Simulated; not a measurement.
## Na-23 fingerprints of the forms of NaB3H8

Level of theory: DFT, r2SCAN, plane waves and PAW, scalar-relativistic, 500 eV cutoff. Q(Na-23) = 104.0 mb, I = 3/2. The cells come from the Materials Project (computed, not necessarily observed phases), with the atoms as given. Forces reach 0.4 eV/Å in them. Spin–orbit coupling is left out.

**Question.** Rank the structures by their largest Na-23 |C_Q|, smallest first.
A.
NaB3H8
Space group Pmmn:1 (No. 59); a = 4.7139, b = 8.4318, c = 5.9841 Å.

```
site  Wyckoff  site symmetry       x       y       z
  Na       2a            mm2  0.5000  0.5000  0.9498
  B3       2b            mm2  0.0000  0.5000  0.4898
  B5       4e            m..  0.5000  0.8944  0.7676
  H9       4e            m..  0.5000  0.8346  0.5730
 H13       4f            .m.  0.7823  0.5000  0.5976
 H17       8g              1  0.2158  0.6628  0.1565
```
B.
NaB3H8
```cif
data_NaB3H8
_symmetry_space_group_name_H-M 'Pmn2_1'
_symmetry_Int_Tables_number 31
_cell_length_a 8.1508
_cell_length_b 5.7501
_cell_length_c 4.6848
_cell_angle_alpha 90.000
_cell_angle_beta 90.000
_cell_angle_gamma 90.000
loop_
_atom_site_label
_atom_site_type_symbol
_atom_site_symmetry_multiplicity
_atom_site_Wyckoff_symbol
_atom_site_fract_x
_atom_site_fract_y
_atom_site_fract_z
Na Na 2 a 0.5000 0.5491 0.5901
B3 B 4 b 0.3909 0.2572 0.0958
B7 B 2 a 0.5000 0.9999 0.1933
H9 H 4 b 0.3350 0.2860 0.8589
H13 H 4 b 0.3291 0.3801 0.2768
H17 H 4 b 0.3301 0.0598 0.1597
H21 H 2 a 0.5000 0.9520 0.4449
H23 H 2 a 0.5000 0.8343 0.0329
```

**Answer.** B (0.602 MHz), A (0.731 MHz).

Of two timed runs behind this (inputs of 24 atoms), the shorter took 74 s of wall time and the longer 1.7 min, on one thread of Arm Neoverse V1 or Arm Neoverse V2. Launch command: `dft run input.yaml --threads 1 --pin off --max-ram 2560MiB --backend cpu --events-out ev --progress --plain --runs-dir out`. The hosts were shared, and the program was a development build.
